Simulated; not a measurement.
# ZrO2 (P4_2/nmc): notebook

One crystal, ZrO2, is run at these levels: RPBE, revPBE; tasks: relaxation of cell and atoms.

Everything below comes from runs of the program. Logs are shortened: lines on timing, memory, paths and dates and some standing lists are left out, and cuts for length are marked.

## Step 1: The crystal as given

The structure is tetragonal, space group P4_2/nmc (No. 137). Conventional cell: a = 3.596 Å, b = 3.596 Å, c = 5.177 Å, α = 90.00°, β = 90.00°, γ = 90.00°. Zr (site symmetry -4m2) has 8 O at 2.08 to 2.37 Å as nearest neighbours. O (site symmetry 2mm) has 4 Zr at 2.08 to 2.37 Å as nearest neighbours.

## Step 2: Relaxation of cell and atoms, RPBE

input.yaml

```yaml
crystal:
  lattice:
    - [3.5961, 0.0, 0.0]
    - [0.0, 3.5961, 0.0]
    - [0.0, 0.0, 5.177]
  atoms:
    - { symbol: Zr, position: [0.5, 0.5, 0.5] }
    - { symbol: Zr, position: [0.0, 0.0, 0.0] }
    - { symbol: O, position: [0.5, 0.0, 0.797] }
    - { symbol: O, position: [0.5, 0.0, 0.297] }
    - { symbol: O, position: [0.0, 0.5, 0.703] }
    - { symbol: O, position: [0.0, 0.5, 0.203] }
hamiltonian:
  xc: rpbe
  pseudopotentials: { kind: paw }
kpoints:
  mp_grid: { grid: [7, 7, 5] }
scf:
  occupations: { method: fermi_dirac, width: 0.05 }
output:
  forces: true
  stress: true
relax:
  f_tol: 0.01
  max_steps: 40
  cell: { stress_tol: 0.05 }
```

Potentials or basis: built-in PAW.

The run is started by

```console
dft run input.yaml --threads 2 --pin off --max-ram 5632MiB --backend cpu --events-out ev --progress --plain --runs-dir out
```

The program printed:

```text
Warning: RAYON_NUM_THREADS=2 ignored (pool sized by the plan → 2); use --threads N
Engine: dft, x86_64-unknown-linux-gnu
Pseudopotentials: kind: paw
Pseudopotential: Zr, paw, valence charge 12, recommended cutoff 420 eV (normal), Zr.paw
Pseudopotential: O, paw, valence charge 6, recommended cutoff 420 eV (normal), O.paw
Functional definition: RPBE
  parameter kappa = 0.804
  parameter beta = 0.06672455060314922
  exchange = rpbe_x(kappa = kappa, mu = beta*pi^2/3)
  correlation = pbe_c(beta = beta)
Crystal: 6 atoms, lattice volume = 66.949 Å³
Basis set: ecut = 420 eV, 1297 PW (Γ), exchange–correlation on 50×50×72 points (8 copies of the dense FFT grid, shifted against one another)
Bands: 30, of which v1, the nominal top of the filled ones, is band 24 counted from 1 (23 counted from 0)
Symmetry: 16 space group operations
Space group: P42/nmc (ITA 137), of the structure as read, at distance tolerance 4.1e-5 Å
k-points: 30 of 245
Non-local potential: Zr, projectors of the file, l = 0: 3, l = 1: 2, l = 2: 2, l = 3: 2
Non-local potential: O, projectors of the file, l = 0: 2, l = 1: 2, l = 2: 1
PAW form: soft (Blöchl's): semilocal exchange-correlation on the pseudo side does not see the compensation charge
PAW frozen core: Zr, regenerated for the run's functional, and the local potential with it (the file was generated under x = pbe(κ = 0.804, μ = 0.2195149727645171), c = pbe(β = 0.06672455060314922))
PAW frozen core: O, regenerated for the run's functional, and the local potential with it (the file was generated under x = pbe(κ = 0.804, μ = 0.2195149727645171), c = pbe(β = 0.06672455060314922))
PAW one-centre angular grid: Zr, 590 points (default); XC on 64 Gauss nodes
PAW one-centre angular grid: O, 110 points (default); XC on 64 Gauss nodes
Initial density: superposition of atomic densities (neutral atoms: chi_scale 0, normalization atom), corrected by the library's trained network
Initial wavefunctions: pseudopotential atomic-orbital guess
Functional: x = rpbe, c = pbe(β = 0.06672455060314922)
SCF iter   1: F=—  HF=-10668.098613 eV  |F-HF|=—  |Δ(HF+E_count)|=         —  Δρ=4.42e-3  dr2=7.29e-3  ethr=1.77e-3  ⟨swp⟩=5.0  Hψ=3733  notcnv=0
preconditioner: auto → Resta (q_TF=auto, 2.581 Å⁻¹)  ε∞=4.2  [insulator: Δε(μ)=4.093 eV  Ē_g=16.830 eV  σ=0.050 eV  W_gap=1.00  n_scr=20 (ndim 8)  ℏωp=30.1 eV  f_vac=0.019  D(μ)=0.00/eV (n_scr^D=0)  ε∞_Penn≈4.2]
SCF iter   2: F=—  HF=-10668.098039 eV  |F-HF|=—  |Δ(HF+E_count)|=   5.74e-4  Δρ=2.30e-3  dr2=1.17e-3  ethr=1.52e-5  ⟨swp⟩=2.6  Hψ=1834  notcnv=0  defer=2
SCF iter   3: F=—  HF=-10668.098379 eV  |F-HF|=—  |Δ(HF+E_count)|=   3.40e-4  Δρ=9.51e-4  dr2=4.09e-4  ethr=2.43e-6  ⟨swp⟩=2.3  Hψ=1228  notcnv=0  defer=2
SCF iter   4: F=—  HF=-10668.098462 eV  |F-HF|=—  |Δ(HF+E_count)|=   8.33e-5  Δρ=1.49e-4  dr2=1.49e-5  ethr=8.52e-7  ⟨swp⟩=2.0  Hψ=1208  notcnv=0  defer=2
SCF iter   5: F=—  HF=-10668.098520 eV  |F-HF|=—  |Δ(HF+E_count)|=   5.78e-5  Δρ=3.32e-5  dr2=7.67e-7  ethr=3.11e-8  ⟨swp⟩=2.0  Hψ=1384  notcnv=0  defer=2
SCF iter   6: F=-10668.098522 eV  HF=-10668.098522 eV  |F-HF|=1.26e-7  |Δ(HF+E_count)|=   2.42e-6  Δρ=7.76e-6  dr2=3.21e-8  ethr=2.08e-10  ⟨swp⟩=4.8  Hψ=3255  notcnv=0
SCF 1 converged in 6 iterations: F = -10668.098522 eV  dr2 = 3.21e-8
relax step   1: F+E_penalty+E_count = -10668.09852230 eV  Δ(F+E_penalty+E_count) = +0.000e0 eV  max|allowed force component| = 4.201e-2 eV/Å  Δτ_max = 0.0000 Å  P = +9.861 GPa  Ω = 66.949 Å³  (6 SCF iters, dr2 threshold 1.00e-7 eV, accepted)
Crystal: 6 atoms, lattice volume = 70.656 Å³
Basis set: ecut = 420 eV, 1393 PW (Γ), exchange–correlation on 50×50×72 points (8 copies of the dense FFT grid, shifted against one another)
Initial density: handed on by an earlier stage of this run
Initial wavefunctions: those handed on with the density
iter 1 solved again at ethr=8.81e-5 eV; its pass at ethr=3.10e-3 eV (dr2=4.23e-2 eV) is discarded
SCF iter   1: F=—  HF=-10668.188734 eV  |F-HF|=—  |Δ(HF+E_count)|=         —  Δρ=8.60e-3  dr2=4.20e-2  ethr=8.81e-5  ⟨swp⟩=1.1  Hψ=5135  notcnv=0
preconditioner: auto → Resta (q_TF=auto, 2.558 Å⁻¹)  ε∞=4.2  [insulator: Δε(μ)=3.890 eV  Ē_g=16.488 eV  σ=0.050 eV  W_gap=1.00  n_scr=20 (ndim 8)  ℏωp=29.3 eV  f_vac=0.033  D(μ)=0.00/eV (n_scr^D=0)  ε∞_Penn≈4.2]
SCF iter   2: F=—  HF=-10668.181497 eV  |F-HF|=—  |Δ(HF+E_count)|=   7.24e-3  Δρ=3.09e-3  dr2=6.43e-3  ethr=8.75e-5  ⟨swp⟩=2.0  Hψ=1539  notcnv=0
SCF iter   3: F=—  HF=-10668.181666 eV  |F-HF|=—  |Δ(HF+E_count)|=   1.69e-4  Δρ=1.75e-3  dr2=2.43e-3  ethr=1.34e-5  ⟨swp⟩=2.1  Hψ=1115  notcnv=0
SCF iter   4: F=—  HF=-10668.182614 eV  |F-HF|=—  |Δ(HF+E_count)|=   9.48e-4  Δρ=3.49e-4  dr2=9.75e-5  ethr=5.07e-6  ⟨swp⟩=2.3  Hψ=1403  notcnv=0
SCF iter   5: F=—  HF=-10668.182681 eV  |F-HF|=—  |Δ(HF+E_count)|=   6.73e-5  Δρ=8.68e-5  dr2=4.98e-6  ethr=2.03e-7  ⟨swp⟩=2.0  Hψ=1352  notcnv=0
SCF iter   6: F=-10668.182704 eV  HF=-10668.182704 eV  |F-HF|=4.30e-7  |Δ(HF+E_count)|=   2.27e-5  Δρ=1.43e-5  dr2=9.64e-8  ethr=1.25e-9  ⟨swp⟩=4.9  Hψ=3390  notcnv=0
[... 58 lines left out ...]
SCF iter   5: F=—  HF=-10668.234080 eV  |F-HF|=—  |Δ(HF+E_count)|=   2.35e-8  Δρ=8.28e-7  dr2=3.76e-10  ethr=3.24e-11  ⟨swp⟩=2.0  Hψ=1559  notcnv=0
SCF iter   6: F=-10668.234080 eV  HF=-10668.234080 eV  |F-HF|=5.82e-11  |Δ(HF+E_count)|=  5.02e-10  Δρ=1.95e-7  dr2=3.88e-11  ethr=1.00e-12  ⟨swp⟩=4.4  Hψ=3198  notcnv=0
SCF 8 converged in 6 iterations: F = -10668.234080 eV  dr2 = 3.88e-11
relax step   8: F+E_penalty+E_count = -10668.23408005 eV  Δ(F+E_penalty+E_count) = -2.432e-2 eV  max|allowed force component| = 2.684e-3 eV/Å  Δτ_max = 0.0000 Å  P = +0.578 GPa  Ω = 71.033 Å³  stress off target by 8.01e-1 GPa  SCF on the basis re-selected at this cell (its energy is not comparable with the rows above)  (6 SCF iters)
basis re-selected at this cell: Δ(F+E_penalty+E_count) = -2.432e-2 eV, ΔP = +0.577 GPa vs the last step (what re-selecting the basis moved, of the pressure what is left beyond the Pulay correction that the steps carried, after the strain that the cell walked since its last selection, with what the two solves' SCF thresholds leave and, on support functions, any second-order correction that the steps lacked; it is no measure of the basis error at this ecutwfc). This SCF's stress stands 8.01e-1 GPa from its target on what of the cell is left free (relax.cell.stress_tol is 5.00e-2 GPa) and its largest allowed force component is 2.68e-3 eV/Å (relax.f_tol is 1.00e-2 eV/Å): not within both, so this SCF does not close the relaxation
Crystal: 6 atoms, lattice volume = 71.347 Å³
iter 1 solved again at ethr=1.25e-6 eV; its pass at ethr=3.10e-3 eV (dr2=6.00e-4 eV) is discarded
SCF iter   1: F=—  HF=-10668.233529 eV  |F-HF|=—  |Δ(HF+E_count)|=         —  Δρ=9.60e-4  dr2=5.21e-4  ethr=1.25e-6  ⟨swp⟩=2.2  Hψ=4584  notcnv=0
preconditioner: auto → Resta (q_TF=auto, 2.554 Å⁻¹)  ε∞=4.1  [insulator: Δε(μ)=4.068 eV  Ē_g=16.584 eV  σ=0.050 eV  W_gap=1.00  n_scr=20 (ndim 8)  ℏωp=29.2 eV  f_vac=0.023  D(μ)=0.00/eV (n_scr^D=0)  ε∞_Penn≈4.1]
SCF iter   2: F=—  HF=-10668.233621 eV  |F-HF|=—  |Δ(HF+E_count)|=   9.15e-5  Δρ=4.88e-4  dr2=1.21e-4  ethr=1.09e-6  ⟨swp⟩=2.0  Hψ=1253  notcnv=0
SCF iter   3: F=—  HF=-10668.233624 eV  |F-HF|=—  |Δ(HF+E_count)|=   3.34e-6  Δρ=2.55e-4  dr2=4.10e-5  ethr=2.52e-7  ⟨swp⟩=2.3  Hψ=1281  notcnv=0
SCF iter   4: F=—  HF=-10668.233631 eV  |F-HF|=—  |Δ(HF+E_count)|=   6.66e-6  Δρ=3.31e-5  dr2=8.16e-7  ethr=8.54e-8  ⟨swp⟩=2.2  Hψ=1293  notcnv=0
SCF iter   5: F=-10668.233633 eV  HF=-10668.233633 eV  |F-HF|=1.03e-7  |Δ(HF+E_count)|=   1.68e-6  Δρ=6.99e-6  dr2=3.62e-8  ethr=1.25e-9  ⟨swp⟩=4.1  Hψ=3182  notcnv=0
SCF 9 converged in 5 iterations: F = -10668.233633 eV  dr2 = 3.62e-8
relax step   9: F+E_penalty+E_count = -10668.23363261 eV  Δ(F+E_penalty+E_count) = +4.474e-4 eV  max|allowed force component| = 8.762e-4 eV/Å  Δτ_max = 0.0062 Å  P = +0.053 GPa  Ω = 71.347 Å³  energy of the carried Pulay correction = -1.255e-3 eV  (5 SCF iters, dr2 threshold 6.00e-7 eV, accepted)
Crystal: 6 atoms, lattice volume = 71.385 Å³
iter 1 solved again at ethr=2.07e-8 eV; its pass at ethr=3.10e-3 eV (dr2=9.93e-6 eV) is discarded
SCF iter   1: F=—  HF=-10668.233338 eV  |F-HF|=—  |Δ(HF+E_count)|=         —  Δρ=1.22e-4  dr2=8.77e-6  ethr=2.07e-8  ⟨swp⟩=2.2  Hψ=4547  notcnv=0
preconditioner: auto → Resta (q_TF=auto, 2.554 Å⁻¹)  ε∞=4.1  [insulator: Δε(μ)=4.078 eV  Ē_g=16.585 eV  σ=0.050 eV  W_gap=1.00  n_scr=20 (ndim 8)  ℏωp=29.2 eV  f_vac=0.022  D(μ)=0.00/eV (n_scr^D=0)  ε∞_Penn≈4.1]
SCF iter   2: F=—  HF=-10668.233488 eV  |F-HF|=—  |Δ(HF+E_count)|=   1.50e-4  Δρ=6.61e-5  dr2=2.28e-6  ethr=1.83e-8  ⟨swp⟩=2.0  Hψ=1273  notcnv=0
SCF iter   3: F=—  HF=-10668.233488 eV  |F-HF|=—  |Δ(HF+E_count)|=   1.49e-7  Δρ=3.37e-5  dr2=7.70e-7  ethr=4.75e-9  ⟨swp⟩=2.5  Hψ=1279  notcnv=0
SCF iter   4: F=—  HF=-10668.233488 eV  |F-HF|=—  |Δ(HF+E_count)|=   1.92e-7  Δρ=5.12e-6  dr2=1.92e-8  ethr=1.60e-9  ⟨swp⟩=2.0  Hψ=1255  notcnv=0
SCF iter   5: F=-10668.233488 eV  HF=-10668.233488 eV  |F-HF|=2.75e-9  |Δ(HF+E_count)|=   4.13e-8  Δρ=1.12e-6  dr2=1.00e-9  ethr=3.26e-11  ⟨swp⟩=4.0  Hψ=3181  notcnv=0
SCF 10 converged in 5 iterations: F = -10668.233488 eV  dr2 = 1.00e-9
relax step  10: F+E_penalty+E_count = -10668.23348833 eV  Δ(F+E_penalty+E_count) = +1.443e-4 eV  max|allowed force component| = 1.298e-4 eV/Å  Δτ_max = 0.0009 Å  P = -0.001 GPa  Ω = 71.385 Å³  energy of the carried Pulay correction = -1.410e-3 eV  (5 SCF iters, dr2 threshold 1.56e-8 eV, accepted)
iter 1 solved again at ethr=2.99e-9 eV; its pass at ethr=3.10e-3 eV (dr2=1.44e-6 eV) is discarded
SCF iter   1: F=—  HF=-10668.234973 eV  |F-HF|=—  |Δ(HF+E_count)|=         —  Δρ=8.27e-5  dr2=3.41e-7  ethr=2.99e-9  ⟨swp⟩=3.9  Hψ=6531  notcnv=0
preconditioner: auto → Resta (q_TF=auto, 2.554 Å⁻¹)  ε∞=4.1  [insulator: Δε(μ)=4.079 eV  Ē_g=16.585 eV  σ=0.050 eV  W_gap=1.00  n_scr=20 (ndim 8)  ℏωp=29.2 eV  f_vac=0.022  D(μ)=0.00/eV (n_scr^D=0)  ε∞_Penn≈4.1]
SCF iter   2: F=—  HF=-10668.235161 eV  |F-HF|=—  |Δ(HF+E_count)|=   1.88e-4  Δρ=4.09e-5  dr2=9.15e-8  ethr=7.10e-10  ⟨swp⟩=2.0  Hψ=1514  notcnv=0
SCF iter   3: F=—  HF=-10668.235174 eV  |F-HF|=—  |Δ(HF+E_count)|=   1.25e-5  Δρ=1.23e-5  dr2=1.23e-8  ethr=1.91e-10  ⟨swp⟩=2.0  Hψ=1256  notcnv=0
SCF iter   4: F=—  HF=-10668.235175 eV  |F-HF|=—  |Δ(HF+E_count)|=   9.89e-7  Δρ=1.00e-6  dr2=3.57e-10  ethr=2.56e-11  ⟨swp⟩=2.0  Hψ=1380  notcnv=0
SCF iter   5: F=-10668.235175 eV  HF=-10668.235175 eV  |F-HF|=1.62e-10  |Δ(HF+E_count)|=  3.11e-10  Δρ=2.74e-7  dr2=5.30e-11  ethr=1.00e-12  ⟨swp⟩=4.4  Hψ=3196  notcnv=0
SCF 11 converged in 5 iterations: F = -10668.235175 eV  dr2 = 5.30e-11
relax step  11: F+E_penalty+E_count = -10668.23517464 eV  Δ(F+E_penalty+E_count) = -1.686e-3 eV  max|allowed force component| = 2.851e-4 eV/Å  Δτ_max = 0.0000 Å  P = +0.013 GPa  Ω = 71.385 Å³  stress off target by 3.19e-2 GPa  SCF on the basis re-selected at this cell (its energy is not comparable with the rows above)  (5 SCF iters)
basis re-selected at this cell: Δ(F+E_penalty+E_count) = -1.686e-3 eV, ΔP = +0.014 GPa vs the last step (what re-selecting the basis moved, of the pressure what is left beyond the Pulay correction that the steps carried, after the strain that the cell walked since its last selection, with what the two solves' SCF thresholds leave and, on support functions, any second-order correction that the steps lacked; it is no measure of the basis error at this ecutwfc). This SCF's stress stands 3.19e-2 GPa from its target on what of the cell is left free (relax.cell.stress_tol is 5.00e-2 GPa) and its largest allowed force component is 2.85e-4 eV/Å (relax.f_tol is 1.00e-2 eV/Å): within both
SCF converged after 5 iterations
Free energy (F): -10668.235175 eV
Harris-Foulkes:  -10668.235175 eV  (|F-HF|=1.62e-10)
Internal energy: -10668.235175 eV  (E = F + TS)
E sigma→0 (E₀):  -10668.235175 eV
Fermi energy:    12.469574 eV
--- Per-component energies (eV) ---
  E_band       = -180.337295
  E_kinetic    = 1371.076820
  E_local      = -2447.380194  (includes V_loc(G=0)·N_el)
  E_nonlocal   = 337.840548
  E_hartree    = 808.974238
  E_xc         = -624.369687
  E_vxc        = -764.069069  (∫ρ·V_xc dr)
  E_paw        = -6555.790134  (= ΣΔE_a)
  E_vpaw       = -295.763877  (= ΣTr[D̂ρ^β])
  E_aug_tail   = 0.009839  (compensation charges beyond the density's cutoff)
  E_ewald      = -3558.357746
  E_core_change = -0.238860  (= ΣΔE_core)
  E_smearing   = -0.000000  (= −TS)
  E_closure    = 0.000000  (closes the sum)
  Σ components = -10668.235175   (vs F -10668.235175, Δ=0.00e0)
--- Forces (eV/Å), atoms counted from 1 ---
  atom   1  Zr     0.00000000     0.00000000     0.00000000
  atom   2  Zr     0.00000000     0.00000000    -0.00000000
  atom   3  O      0.00000000     0.00000000     0.00028506
  atom   4  O      0.00000000     0.00000000     0.00028506
  atom   5  O      0.00000000     0.00000000    -0.00028506
  atom   6  O      0.00000000     0.00000000    -0.00028506
  max |Σ_I F_I| component: 0.00e0 eV/Å
--- Stress (GPa, compression-positive) ---
        0.003203       0.000000       0.000000
        0.000000       0.003203       0.000000
        0.000000       0.000000       0.031908
  P = ⅓ Tr σ = 0.0128 GPa (0.128 kbar)
--- Relaxed structure (9 steps of the walk, 9 accepted, 2 SCFs on fresh bases) ---
  F+E_penalty+E_count = -10668.23517464 eV   max|allowed force component| = 2.851e-4 eV/Å   (the final SCF, on the basis selected at the relaxed cell)
  cell:  # Å, volume = 71.3852 Å³
    - [3.645324037628977, 9.181231462133187e-34, 0.0]
    - [8.328402995403836e-34, 3.645324037628977, 0.0]
    - [0.0, 0.0, 5.371995506370385]
  atoms:
    - { symbol: Zr, position: [0.5, 0.5, 0.49999999999999994] }
    - { symbol: Zr, position: [1.22732667497773e-35, 9.76282582368649e-37, -1.6754138265180674e-19] }
    - { symbol: O, position: [0.5, -2.370971985752406e-36, 0.8143056435866471] }
    - { symbol: O, position: [0.5, -4.881412911843232e-36, 0.31430564358664725] }
    - { symbol: O, position: [-3.960917905609947e-35, 0.5, 0.6856943564133525] }
    - { symbol: O, position: [2.231503045414055e-35, 0.5, 0.18569435641335275] }
```

Run time: 9.2 s. Hardware: 2 threads of Intel Xeon 6975P-C (Granite Rapids), shared host; peak memory 0.44 GiB.

Results:

| Property | Result |
| --- | --- |
| Free energy | -10668.2352 eV |
| Relaxed volume | 11.90 Å³/atom |
| Relaxed cell | a = 3.645 Å, b = 3.645 Å, c = 5.372 Å, α = 90.00°, β = 90.00°, γ = 90.00° |
| Space group after relaxing (to 0.05 Å) | P4_2/nmc (No. 137) |
| Energy gained by relaxing | 22.8 meV/atom |
| Ionic steps | 11 |
| Pressure after relaxing | 0.0 GPa |
| Band gap on the k mesh | 4.08 eV |

Step by step:
```
step  energy change (eV)  largest force (eV/Å)  volume (Å³)
   1              0.0000                0.0420        66.95
   2             -0.0842                0.2404        70.66
   3             -0.0930                0.1386        70.53
   4             -0.1044                0.0894        70.45
   5             -0.1116                0.0184        70.83
   6             -0.1111                0.0014        71.06
   7             -0.1112                0.0000        71.03
   8             -0.1356                0.0027        71.03
   9             -0.1351                0.0009        71.35
  10             -0.1350                0.0001        71.39
  11             -0.1367                0.0003        71.39
```

Final structure:
```cif
data_structure
_symmetry_space_group_name_H-M 'P 1'
_symmetry_Int_Tables_number 1
_cell_length_a 3.6453
_cell_length_b 3.6453
_cell_length_c 5.3720
_cell_angle_alpha 90.000
_cell_angle_beta 90.000
_cell_angle_gamma 90.000
_cell_volume 71.39
loop_
_atom_site_label
_atom_site_type_symbol
_atom_site_fract_x
_atom_site_fract_y
_atom_site_fract_z
_atom_site_occupancy
Zr1 Zr 0.50000 0.50000 0.50000 1
Zr2 Zr 0.00000 0.00000 0.00000 1
O1 O 0.50000 0.00000 0.81431 1
O2 O 0.50000 0.00000 0.31431 1
O3 O 0.00000 0.50000 0.68569 1
O4 O 0.00000 0.50000 0.18569 1
```

Caveat: odd divisions of the mesh miss points on the zone boundary, where band edges often lie, so the gap on the mesh can be too wide; the plane-wave basis is chosen anew once the cell has moved, so the energies of steps on either side of that aren't comparable; the pressure holds a Pulay correction of +0.6 GPa for the finite cutoff; the PAW data sets come from PBE, with cores solved anew for the run's functional, which leaves a small shift of forces and pressure.

(Part 1 of 2 ends here.)
